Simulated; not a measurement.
Runs of the program on Ir. The structure is cubic, space group Fm-3m (No. 225). Conventional cell: a = 3.831 Å, b = 3.831 Å, c = 3.831 Å, α = 90.00°, β = 90.00°, γ = 90.00°. Around Ir (site symmetry m-3m) lie 12 Ir at 2.71 Å.

```tsv
task	level	cell	cutoff (eV)	smearing	points for each segment of the path	gap on the mesh (eV)	pressure (GPa)	relaxed volume (Å³/atom)
band structure	BLYP	as given	420	fermi-dirac 0.05 eV	14	none	28.8	-
relaxation of cell and atoms	BLYP	relaxed	420	fermi-dirac 0.05 eV	-	none	0.0	15.22
single point	PBE	as given	420	gaussian 0.012 eV	-	none	11.1	-
band structure	r2SCAN	as given	500	fermi-dirac 0.05 eV	14	none	3.5	-
relaxation of cell and atoms	revPBE	relaxed	420	fermi-dirac 0.05 eV	-	-	0.0	(a)
```

Alike in all rows: potentials or basis built-in PAW; no spin polarisation; k mesh 12 × 12 × 12.

Q: Fill in the values left out.

A: (a) 14.61.

Caveats: the PAW data sets come from PBE, with cores solved anew for the run's functional, which leaves a small shift of forces and pressure (some runs); spin-orbit coupling is left out, which moves the levels of the heavy elements (some runs); the plane-wave basis is chosen anew once the cell has moved, so the energies of steps on either side of that aren't comparable (some runs); the pressure on the cell as given is tens of GPa (some runs).

A k mesh can miss the band edges, and the runs leave out spin-orbit coupling on Ir.

A gap of «none» marks a metal or a gap under the smearing width.

Wall times: PBE single point, 0.57 s; BLYP band structure, 1.1 s; revPBE cell relaxation, 2.4 s; r2SCAN band structure, 2.6 s; BLYP cell relaxation, 2.8 s. They ran on 2 threads of Arm Neoverse V1. Launch command: `dft run input.yaml --threads 2 --pin off --max-ram 5632MiB --backend cpu --events-out ev --progress --plain --runs-dir out`. Each time covers all that its run computed. The hosts were shared, and the program was a development build.
